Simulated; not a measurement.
Crystal: Te2Pd (Merenskyite).

```
Te Pd
1.0
     4.03650    0.00000    0.00000
    -2.01825    3.49571    0.00000
     0.00000    0.00000    5.12620
Te Pd
2 1
Direct
  0.66667 0.33333 0.75000
  0.33333 0.66667 0.25000
  0.00000 0.00000 0.00000
```

Base run:

| Item | Value |
| --- | --- |
| Program | unnamed code |
| Functional | RPBE |
| Potentials or basis | built-in PAW |
| Cutoff | 420 eV (not typed: the program's choice for these potentials) |
| k mesh | 8 × 8 × 5 |
| Occupations | fermi-dirac, width 0.05 eV |
| Spin | no spin polarisation |

Its results: band gap on the k mesh none (metal or under the smearing width); pressure 9.0 GPa; largest force 1.027 eV/Å.

**Question.** The run is repeated on the same cell with these changes: functional from RPBE to r2SCAN; cutoff from 420 eV (not typed: the program's choice for these potentials) to 500 eV (not typed: the program's choice for these potentials). What comes out?

**Answer.** Band gap on the k mesh none (metal or under the smearing width); pressure 5.7 GPa; largest force 0.837 eV/Å.

Caveats: spin-orbit coupling is left out, which moves the levels of the heavy elements; the cell's inner coordinates are idealised or old, which leaves forces on the atoms; the PAW data sets come from PBE, with cores solved anew for the run's functional, which leaves a small shift of forces and pressure.

Wall time of the runs with 3 atoms in the input: RPBE band structure, 27 s; r2SCAN band structure, 30 s. They ran on 2 threads of Intel Xeon at 2.5 GHz (Skylake/Cascade Lake). The times give a sense of scale, and aren't a controlled comparison. The hosts were shared, so the times are rough. The program was a development build.
